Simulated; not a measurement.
**Na2Au: structures and pressure**

The calculation used an electronic-structure code, DFT PBE, scalar-relativistic, plane waves, PAW. Settings: cutoff 420 eV, Γ-centred meshes no coarser than 0.19 Å⁻¹ for metals and 0.3 Å⁻¹ for insulators (2π included), Gaussian smearing.

These are static lattice energies at zero pressure. The comparison covers the computed candidates alone. For metals, differences of a few meV/atom aren't resolved. Spin–orbit coupling is left out.  Against the elements the lowest lies at -0.28 eV/atom.

4 of the 5 relaxed structures, chosen for unlike contacts. Contacts of a pair count up to 1.25 times its shortest distance.

```json
{"cell": "A", "type or group": "I4_1/amd", "contacts": "Na: 12 Na + 3 Au; Au: 6 Na", "shortest Na–Au (Å)": "2.93", "V (Å³/atom)": "31.23", "gap on mesh (eV)": "0.00", "ΔE (meV/atom)": "146"}
{"cell": "B", "type or group": "P6/mmm", "contacts": "Na: 5 Na + 6 Au; Au: 12 Na + 2 Au", "shortest Na–Au (Å)": "3.28", "V (Å³/atom)": "22.07", "gap on mesh (eV)": "0.00", "ΔE (meV/atom)": "87"}
{"cell": "C", "type or group": "cuprite", "contacts": "Na: 2 Au; Au: 4 Na", "shortest Na–Au (Å)": "2.79", "V (Å³/atom)": "44.51", "gap on mesh (eV)": "0.00", "ΔE (meV/atom)": "371"}
{"cell": "D", "type or group": "I4/mcm", "contacts": "Na: 11 Na + 4 Au; Au: 8 Na + 2 Au", "shortest Na–Au (Å)": "3.08", "V (Å³/atom)": "25.77", "gap on mesh (eV)": "0.00", "ΔE (meV/atom)": "0"}
```

Question: With H = E + PV at fixed volumes, which structure takes over first under pressure?

Answer: Enthalpies over D in meV/atom, with 1 GPa Å³ = 6.24 meV:

| P (GPa) | B | A | C |
| --- | --- | --- | --- |
| 0 | 87 | 146 | 371 |
| 2 | 40 | 214 | 605 |
| 7 | -75 | 384 | 1189 |

B (P6/mmm) is the only denser one, so it alone can cross, at 87 / (6.24 × 3.70) = 3.8 GPa. This holds only while the pressure stays small beside the bulk moduli; compression, and phases that weren't computed, would shift it.

Timing: 12 of the runs behind this took 2.2 s to 3.6 min of wall time each (median 45 s), on 1 to 2 threads of various AMD EPYC, Arm Neoverse and Intel Xeon processors (where recorded). Launch command of the longest: `dft run input.yaml --threads 1 --pin off --max-ram 2560MiB --backend cpu --events-out ev --progress --plain --runs-dir out`. Some hosts were shared, and the program was a development build.
